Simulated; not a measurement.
The system is Ti3In.

```
In Ti
1.0
     0.00000    3.32106    3.32106
     3.32106    0.00000    3.32106
     3.32106    3.32106    0.00000
In Ti
1 3
Direct
  0.50000 0.50000 0.50000
  0.25000 0.25000 0.25000
  0.00000 0.00000 0.00000
  0.75000 0.75000 0.75000
```

The cell comes from a database or a generator and needn't be the stable form of this composition.

```yaml
Program: an electronic-structure code
Task: single point
Functional: PBEsol
Potentials_or_basis: built-in PAW
Cutoff: "420 eV (not typed: the program's choice for these potentials)"
k_mesh: 7 × 7 × 7
Occupations: fermi-dirac, width 0.05 eV
Spin: no spin polarisation
```

On this cell: pressure -5.3 GPa; largest force zero by symmetry; band gap on the k mesh none (metal or under the smearing width).

The same run follows on a disturbed copy (atoms moved at random, drawn with an rms of 0.05 Å):

```
CELL_PARAMETERS angstrom
0.00000 3.32106 3.32106
3.32106 0.00000 3.32106
3.32106 3.32106 0.00000
ATOMIC_POSITIONS crystal
In 0.50092 0.50470 0.50682
Ti 0.25136 0.25332 0.25023
Ti 0.99429 0.01234 0.00721
Ti 0.74126 0.75929 0.74617
```

Task: What changes?

Result: The energy (extrapolated to zero smearing) moves by +4.3 meV/atom; pressure -5.2 GPa; largest force 0.381 eV/Å; band gap on the k mesh none (metal or under the smearing width).

Forces on the atoms (eV/Å):
```
In  -0.166 -0.334 -0.078
Ti   0.169  0.079  0.018
Ti  -0.151 -0.054 -0.038
Ti   0.149  0.309  0.097
```

Stress tensor (GPa, compression positive):
```
-5.22  0.24  0.59
 0.24 -5.25 -0.04
 0.59 -0.04 -5.19
```

Caveats: the PAW data sets come from PBE, with cores solved anew for the run's functional, which leaves a small shift of forces and pressure.

Run times: of two timed runs behind this (PBEsol single point; inputs of 4 atoms), the shorter took 3.1 s of wall time and the longer 31 s, on one thread of Intel Xeon at 2.3 GHz. Launch command: `dft run input.yaml --threads 1 --pin off --max-ram 3584MiB --backend cpu --events-out ev --progress --plain --runs-dir out`. The hosts were shared with other jobs. The program was a development build.
